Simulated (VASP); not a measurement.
Set up this calculation in VASP 6.6.1, as the native input.

* Task: single point
* Functional: PBE
* Potentials or basis: VASP PAW PBE potentials, release 64 (Al, Ga_d, N)
* Cutoff: 520 eV
* k mesh: 10 × 10 × 6
* Occupations: gaussian, width 0.02 eV
* Spin: no spin polarisation
* Dipole correction: no
* Further INCAR settings: ALGO = Fast; EDIFF = 1e-06; NBANDS = 21

The structure of AlGaN2 lies in POSCAR:

```
AlGaN2
1.0
    3.2281306131      0.0000000000      0.0000000000
    0.0000000000      3.2281306131      0.0000000000
    0.0000000000      0.0000000000      4.6130897271
Al Ga N
1 1 2
Direct
    0.5000000000      0.5000000000      0.5000000000
    0.0000000000      0.0000000000      0.0000000000
    0.5000000000      0.0000000000      0.7574456242
    0.0000000000      0.5000000000      0.2425543758
```

The cell comes from a database or a generator and needn't be the stable form of this composition.

The cell isn't the ideal one: strained and moved within the space group.

The input as run:

INCAR

```
SYSTEM = AlGaN2
PREC = Accurate ; ENCUT = 520
EDIFF = 1E-6 ; ISMEAR = 0
SIGMA = 0.02 ; LREAL = .False.
LASPH = .True. ; NELM = 100
ALGO = Fast ; ISIF = 2
LWAVE = .False. ; LCHARG = .True.
GGA = PE ; LELF = .True.
LVHAR = .True. ; NBANDS = 21
```

KPOINTS

```
Automatic mesh
0
Gamma
  10 10 6
  0 0 0
```

Potentials or basis: VASP PAW PBE potentials, release 64 (Al, Ga_d, N).

Launch:

```sh
$ cat potpaw_PBE.64/Al/POTCAR potpaw_PBE.64/Ga_d/POTCAR potpaw_PBE.64/N/POTCAR > POTCAR
$ mpirun -np 1 vasp_std > vasp.out
```

It gave:

| Quantity | Value |
| --- | --- |
| Pressure | -10.4 GPa |
| Largest force | 1.769 eV/Å |
| Band gap on the k mesh | 2.13 eV, direct |

Caveat: forces of over 1 eV/Å show positions far from the minimum, so gaps and moduli don't describe the material at rest.

Wall time 3.8 min on 1 thread of AMD EPYC 7R43 64-Core Processor (Zen 3), with other jobs on the host, peak memory 0.17 GiB.
